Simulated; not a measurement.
The system is CuPd (Skaergaardite).

```xyz
2
Lattice="2.9880 0.0000 0.0000 0.0000 2.9880 0.0000 0.0000 0.0000 2.9880" Properties=species:S:1:pos:R:3 pbc="T T T"
Pd    1.4940    1.4940    1.4940
Cu    0.0000    0.0000    0.0000
```

Below is the output of the program for this cell. Logs are shortened: lines on timing, memory, paths and dates and some standing lists are left out, and cuts for length are marked.

```text
Warning: RAYON_NUM_THREADS=1 ignored (pool sized by the plan → 1); use --threads N
The last accepted step is kept in <dir> (removed where the run ends without a failure and the disk answers)
LAPW: plane waves up to 9.125 Å⁻¹, error target 1.0e-3 eV per atom; small_component_spin mean_spin; Cu in spheres of 1.238 Å, 19 of its electrons in bands, Dirac shells []; Pd in spheres of 1.272 Å, 28 of its electrons in bands, Dirac shells [] (how accurate: hamiltonian.pseudopotentials.lapw.basis_error, Limitations)
Engine: dft, aarch64-unknown-linux-gnu
Pseudopotentials: kind: all_electron
Pseudopotential: Pd, LAPW, valence charge 28, lapw/all_electron/scalar/gaussian/Pd, Koelling and Harmon's equation, gaussian nucleus
Pseudopotential: Cu, LAPW, valence charge 19, lapw/all_electron/scalar/gaussian/Cu, Koelling and Harmon's equation, gaussian nucleus
Functional definition: PBEsol
  exchange = pbesol_x
  correlation = pbesol_c
Crystal: 2 atoms, lattice volume = 26.677 Å³
Basis set: ecut = 317.27427421279566 eV, 341 PW (Γ), exchange–correlation at level 2
Bands: 29, of which v1, the nominal top of the filled ones, is band 24 counted from 1 (23 counted from 0)
Symmetry: 48 space group operations
Space group: Pm-3m (ITA 221), of the structure as read, at distance tolerance 3.0e-5 Å
k-points: 35 of 729
Non-local potential: Pd, projectors of the file, none
Non-local potential: Cu, projectors of the file, none
Initial density: superposition of atomic densities (chi_scale 0.1, normalization cell, long waves kept (reshape's long-wave potential 0.00 eV rms))
Initial wavefunctions: plane waves of lowest kinetic energy (no species holds an atomic orbital)
Functional: x = pbesol(κ = 0.804, μ = 0.12345679012345678), c = pbesol(β = 0.046)
iter 1 solved again at ethr=3.88e-3 eV; its pass at ethr=1.00e-1 eV (dr2=1.82e0 eV) is discarded
SCF iter   1: F=—  HF=-182240.690349 eV  |F-HF|=—  |Δ(HF+E_count)|=         —  Δρ=8.26e-2  dr2=1.83e0  ethr=3.88e-3  ⟨swp⟩=2.1  Hψ=6672  notcnv=0
preconditioner: auto → Kerker (q_TF=auto, 2.998 Å⁻¹)  [metal: Δε(μ)=0.010 eV  Ē_g=11.269 eV  σ=0.050 eV  W_gap=0.05  n_scr=18 (ndim 8)  ℏωp=32.9 eV  f_vac=0.000  D(μ)=2.93/eV (n_scr^D=32)]
iter 2 solved again at ethr=5.80e-5 eV; its pass at ethr=3.88e-3 eV (dr2=2.72e-2 eV) is discarded
SCF iter   2: F=—  HF=-182239.485767 eV  |F-HF|=—  |Δ(HF+E_count)|=    1.20e0  Δρ=1.44e-2  dr2=2.73e-2  ethr=5.80e-5  ⟨swp⟩=2.0  Hψ=5057  notcnv=0
[... 41 lines left out ...]
SCF 4 converged in 3 iterations: F = -182238.607521 eV  dr2 = 1.05e-9
relax step   4: F+E_penalty+E_count = -182238.60752086 eV  Δ(F+E_penalty+E_count) = -1.472e-7 eV  max|allowed force component| = 6.245e-31 eV/Å  Δτ_max = 0.0000 Å  P = -0.003 GPa  Ω = 25.983 Å³  stress off target by 2.73e-3 GPa  SCF on the basis re-selected at this cell (its energy is not comparable with the rows above)  (3 SCF iters)
basis re-selected at this cell: Δ(F+E_penalty+E_count) = -1.472e-7 eV, ΔP = -0.000 GPa vs the last step (what re-selecting the basis moved, after the strain that the cell walked since its last selection, with what the two solves' SCF thresholds leave and, on support functions, any second-order correction that the steps lacked; it is no measure of the basis error at this ecutwfc). This SCF's stress stands 2.73e-3 GPa from its target on what of the cell is left free (relax.cell.stress_tol is 5.00e-2 GPa) and its largest allowed force component is 6.25e-31 eV/Å (relax.f_tol is 5.00e-3 eV/Å): within both
SCF converged after 3 iterations
Free energy (F): -182238.607521 eV
Harris-Foulkes:  -182238.607521 eV  (|F-HF|=7.86e-10)
Internal energy: -182238.593524 eV  (E = F + TS)
E sigma→0 (E₀):  -182238.600522 eV
Entropy (-TS):   -0.013997 eV (-6.998 meV/atom)
Fermi energy:    19.309600 eV
--- Per-component energies (eV) ---
  E_band       = -3485.110275
  E_kinetic    = 188982.382265
  E_xc         = -5659.671475
  E_electrostatic = -365561.304315  (all electrons and nuclei)
  E_smearing   = -0.013997  (= −TS)
  E_closure    = 0.000000  (closes the sum)
  E_atoms      = -182229.607671  (free atoms, spherical and without spin; not in F)
  Σ components = -182238.607521   (vs F -182238.607521, Δ=0.00e0)
  Basis errors (estimates in eV, not in F): energy 2.9e-4 per atom: plane waves 2.6e-4 (1.4e-4 summed), levels above the bands 1.0e-89, relativity 1.9e-8, radial functions 2.9e-5, core shells 8.0e-7; eigenvalues (radial functions only) 6.0e-7; not estimated: angular momenta, meshes, grids; target (lapw.basis_error) 1.0e-3; muffin-tin radii Cu 1.227 Å, Pd 1.261 Å
--- Forces (eV/Å), atoms counted from 1 ---
  atom   1  Pd     0.00000000     0.00000000     0.00000000
  atom   2  Cu     0.00000000     0.00000000     0.00000000
  max |Σ_I F_I| component: 1.97e-30 eV/Å
--- Stress (GPa, compression-positive) ---
       -0.002735       0.000000      -0.000000
        0.000000      -0.002735       0.000000
       -0.000000       0.000000      -0.002735
  P = ⅓ Tr σ = -0.0027 GPa (-0.027 kbar)
--- Relaxed structure (3 steps of the walk, 3 accepted, 1 SCFs on fresh bases) ---
  F+E_penalty+E_count = -182238.60752086 eV   max|allowed force component| = 6.245e-31 eV/Å   (the final SCF, on the basis selected at the relaxed cell)
  cell:  # Å, volume = 25.9827 Å³
    - [2.9618373270150533, 1.2839532962581572e-34, -4.49383653690355e-34]
    - [1.2839532962581572e-34, 2.9618373270150533, 1.6049416203226965e-35]
    - [-4.49383653690355e-34, 1.6049416203226965e-35, 2.9618373270150533]
  atoms:
    - { symbol: Pd, position: [0.49999999999999994, 0.49999999999999994, 0.49999999999999994] }
    - { symbol: Cu, position: [-9.06426229214667e-50, -1.3428226408323953e-36, -6.714113204161213e-37] }
```

Problem. What input gives this log?

Solution. Relaxation of cell and atoms with PBEsol, no spin polarisation. The files as run (others can give the same):

input.yaml
```yaml
crystal:
  lattice:
    - [2.988, 0.0, 0.0]
    - [0.0, 2.988, 0.0]
    - [0.0, 0.0, 2.988]
  atoms:
    - { symbol: Pd, position: [0.5, 0.5, 0.5] }
    - { symbol: Cu, position: [0.0, 0.0, 0.0] }
kpoints:
  mp_grid: { grid: [9, 9, 9] }
scf:
  occupations: { method: fermi_dirac, width: 0.05 }
hamiltonian:
  xc: pbesol
  pseudopotentials: { kind: all_electron, lapw: { basis_error: 0.001 } }
output:
  forces: true
  stress: true
relax:
  f_tol: 0.005
  max_steps: 60
  cell: {}
```

Potentials or basis: all-electron LAPW, scalar-relativistic.
The run is started by
```sh
$ dft run input.yaml --threads 1 --pin off --max-ram 3072MiB --backend cpu --events-out ev --progress --plain --runs-dir out
```

The PBEsol cell relaxation behind this (2 atoms in its input) took 36 s on one thread of Arm Neoverse V1, with a peak memory of 0.34 GiB. The host was shared, and the program was a development build.
